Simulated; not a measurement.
A run of the program:

Contents of input.yaml:

```yaml
crystal:
  lattice:
    - [-1.6815, 1.6815, 4.296]
    - [1.6815, -1.6815, 4.296]
    - [1.6815, 1.6815, -4.296]
  atoms:
    - { symbol: Au, position: [0.65, 0.65, 0.0] }
    - { symbol: Au, position: [0.35, 0.35, 0.0] }
    - { symbol: Mn, position: [0.0, 0.0, 0.0], spin: 4.0 }
hamiltonian:
  xc: pbesol
  pseudopotentials: { kind: paw }
magnetization:
  spin_polarized: true
kpoints:
  mp_grid: { grid: [11, 11, 11] }
scf:
  occupations: { method: fermi_dirac, width: 0.05 }
output:
  forces: true
  stress: true
  eigenvalues: true
relax:
  f_tol: 0.01
  max_steps: 40
  cell: { stress_tol: 0.05, p_target: 20.0 }
```

Potentials or basis: built-in PAW.

Command:

```sh
$ dft run input.yaml --threads 2 --pin off --max-ram 5632MiB --backend cpu --events-out ev --progress --plain --runs-dir out
```

Hardware: 2 threads of Arm Neoverse V1, on a shared host.

Estimate the wall time of this run.

Wall time 2 min on 2 threads of Arm Neoverse V1 (shared host), peak memory 0.58 GiB. Counts: scf iterations 63, plane waves 851, k points 126, bands 35, ion steps 8.
